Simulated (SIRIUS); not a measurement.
ThAs in SIRIUS: convergence with density tol

Input of the first run (density tol 0.01); the others differ in this setting and in those tied to it:

sirius.json

```json
{
  "control": {
    "processing_unit": "cpu",
    "verbosity": 2,
    "num_bands_to_print": 32,
    "print_forces": true,
    "print_stress": true
  },
  "parameters": {
    "electronic_structure_method": "pseudopotential",
    "xc_functionals": ["XC_LDA_X", "XC_LDA_C_PW"],
    "gk_cutoff": 11.1,
    "pw_cutoff": 22.2,
    "ngridk": [4, 4, 4],
    "shiftk": [0, 0, 0],
    "smearing": "methfessel_paxton",
    "smearing_width": 0.0018374661,
    "num_bands": 32,
    "num_mag_dims": 0,
    "num_dft_iter": 100,
    "energy_tol": 0.01,
    "density_tol": 0.01
  },
  "iterative_solver": {
    "type": "davidson",
    "min_tolerance": 1e-10
  },
  "mixer": {
    "type": "anderson",
    "beta": 0.7,
    "max_history": 8
  },
  "settings": {
    "tol_ne": 1e-10,
    "pseudo_grid_cutoff": 6.5
  },
  "unit_cell": {
    "lattice_vectors": [
      [0.0, 5.642722208133, 5.642722208133],
      [5.642722208133, 0.0, 5.642722208133],
      [5.642722208133, 5.642722208133, 0.0]
    ],
    "atom_coordinate_units": "lattice",
    "atom_types": ["Th", "As"],
    "atom_files": {
      "As": "As.json",
      "Th": "Th.json"
    },
    "atoms": {
      "Th": [
        [0.0, 0.0, 0.0]
      ],
      "As": [
        [0.5, 0.5, 0.5]
      ]
    }
  }
}
```

Potentials or basis: PseudoDojo 0.4.1 LDA standard (scalar relativistic) with in-house norm-conserving actinide files, LDA (scalar relativistic).

The run is started by

```sh
$ upf_to_json As.upf
$ upf_to_json Th.upf
$ OMP_NUM_THREADS=1 sirius.scf --input=sirius.json --output=out.json --task=0
```

Hardware: 1 thread of Intel(R) Xeon(R) Platinum 8488C (Sapphire Rapids), with other jobs on the host.

The values tried are 0.01, 0.001, 0.0001, 1e-05, 1e-06, 1e-07, loosest first. From which on does the pressure stay within 0.1 GPa of the tightest run that finished?

From 0.001 on.

| density tol | pressure (GPa) | SCF cycles | CPU time (s) | peak memory (GiB) |
| --- | --- | --- | --- | --- |
| 0.01 | -0.40 | 4 | 16 | 0.45 |
| 0.001 | -3.49 | 6 | 20 | 0.45 |
| 0.0001 | -3.40 | 11 | 31 | 0.45 |
| 1e-05 | -3.40 | 26 | 61 | 0.45 |
| 1e-06 | -3.40 | 30 | 67 | 0.45 |
| 1e-07 | -3.40 | 34 | 73 | 0.45 |

The tightest run that finished is the yardstick and may itself not be fully converged.

Caveat, for the tightest run too: the k mesh is coarse (spacing up to 0.46 Å⁻¹), so the values aren't converged.
